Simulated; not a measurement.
Al2O3 (R-3c), generalised stacking fault

Level of theory: DFT r2SCAN, scalar-relativistic, plane waves, PAW. The runs took a 500 eV cutoff, a Γ-centred 6×6×3 mesh and Gaussian smearing (0.05 eV). No spin polarisation. Energies are free energies at this smearing, counted from the undisturbed cell; pressure is positive in compression.

Reference structure (relaxed at this level):

```yaml
crystal:
  lattice:
    - [-4.75914, 0.00000, 0.00000]
    - [-2.37957, -4.12154, 0.00000]
    - [-2.37957, -1.37385, 8.66327]
  atoms:
    - { symbol: Al, position: [0.07404, 0.07404, 0.35432] }
    - { symbol: Al, position: [0.57404, 0.57404, 0.85432] }
    - { symbol: Al, position: [0.17596, 0.17596, 0.04858] }
    - { symbol: Al, position: [0.67596, 0.67596, 0.54858] }
    - { symbol: Al, position: [0.42596, 0.42596, 0.29858] }
    - { symbol: Al, position: [0.92596, 0.92596, 0.79858] }
    - { symbol: Al, position: [0.32404, 0.32404, 0.60432] }
    - { symbol: Al, position: [0.82404, 0.82404, 0.10432] }
    - { symbol: O, position: [0.31861, 0.62500, 0.70145] }
    - { symbol: O, position: [0.81861, 0.12500, 0.20145] }
    - { symbol: O, position: [0.93139, 0.31861, 0.70145] }
    - { symbol: O, position: [0.43139, 0.81861, 0.20145] }
    - { symbol: O, position: [0.62500, 0.93139, 0.70145] }
    - { symbol: O, position: [0.12500, 0.43139, 0.20145] }
    - { symbol: O, position: [0.18139, 0.87500, 0.95145] }
    - { symbol: O, position: [0.68139, 0.37500, 0.45145] }
    - { symbol: O, position: [0.56861, 0.18139, 0.95145] }
    - { symbol: O, position: [0.06861, 0.68139, 0.45145] }
    - { symbol: O, position: [0.87500, 0.56861, 0.95145] }
    - { symbol: O, position: [0.37500, 0.06861, 0.45145] }
```

The cut lies on the cell's a–b face, a (0 0 1) plane (indices in the standard cell, whose axes needn't be the Cartesian ones shown) of area 19.61 Å², between layers 0.84 Å apart. Vector c is tilted by f times 1·a + 0·b (length 4.759 Å) with the atoms' Cartesian places fixed: one unrelaxed fault a cell.

```
     f  γ (mJ/m²)
0.0000          0
0.1000       2616
0.2000      18878
0.5000      18570
0.6000       6115
0.7000       4143
0.8000       3000
0.9000       1162
```

Task: Predict the gap on the mesh (eV) at each point.

Result:
| f | gap on the mesh (eV) |
| --- | --- |
| 0.0000 | 7.14 |
| 0.1000 | 6.52 |
| 0.2000 | 5.24 |
| 0.5000 | 4.81 |
| 0.6000 | 5.27 |
| 0.7000 | 5.51 |
| 0.8000 | 6.07 |
| 0.9000 | 6.67 |

Cost: 8 runs of about 6.4 core-minutes in all, on Intel Xeon 6975P-C (Granite Rapids) (shared hosts).